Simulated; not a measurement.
Input of a run:

Contents of input.yaml:

```yaml
crystal:
  lattice:
    - [3.798949, 0.0, 0.0]
    - [0.0, 1.806697, 2.139481]
    - [0.0, -1.806697, 2.139481]
  atoms:
    - { symbol: Ti, position: [0.0, 0.044836, 0.044836] }
    - { symbol: Si, position: [0.5, 0.556664, 0.556664] }
hamiltonian:
  xc: pbe
  pseudopotentials: { kind: paw }
kpoints:
  mp_grid: { grid: [7, 10, 10] }
scf:
  occupations: { method: fermi_dirac, width: 0.05 }
output:
  forces: true
  stress: true
  eigenvalues: true
relax:
  f_tol: 0.01
  max_steps: 40
  cell: { stress_tol: 0.05 }
```

Potentials or basis: built-in PAW.

Launch:

```bash
$ dft run input.yaml --threads 2 --pin off --max-ram 5632MiB --backend cpu --events-out ev --progress --plain --runs-dir out
```

Problem. What does it give for the relaxed volume?

Solution. 14.62 Å³/atom.

Problem. What does it give for the relaxed cell?

Solution. a = 3.820 Å, b = 2.783 Å, c = 2.783 Å, α = 81.18°, β = 90.00°, γ = 90.00°.

Problem. Predict the band gap on the k mesh.

Solution. None (metal or under the smearing width).

Problem. Estimate the space group after relaxing (to 0.05 Å).

Solution. Cmmm (No. 65).

Final structure:
```cif
data_structure
_symmetry_space_group_name_H-M 'P 1'
_symmetry_Int_Tables_number 1
_cell_length_a 3.8204
_cell_length_b 2.7834
_cell_length_c 2.7834
_cell_angle_alpha 81.181
_cell_angle_beta 90.000
_cell_angle_gamma 90.000
_cell_volume 29.25
loop_
_atom_site_label
_atom_site_type_symbol
_atom_site_fract_x
_atom_site_fract_y
_atom_site_fract_z
_atom_site_occupancy
Ti1 Ti 0.00000 0.05069 0.05069 1
Si1 Si 0.50000 0.55081 0.55081 1
```

Run time: the PBE cell relaxation behind this (2 atoms in its input) took 7.8 s of wall time on 2 threads of Intel Xeon 6975P-C (Granite Rapids), with a peak memory of 0.43 GiB. The host was shared, so the time is rough. The program was a development build.
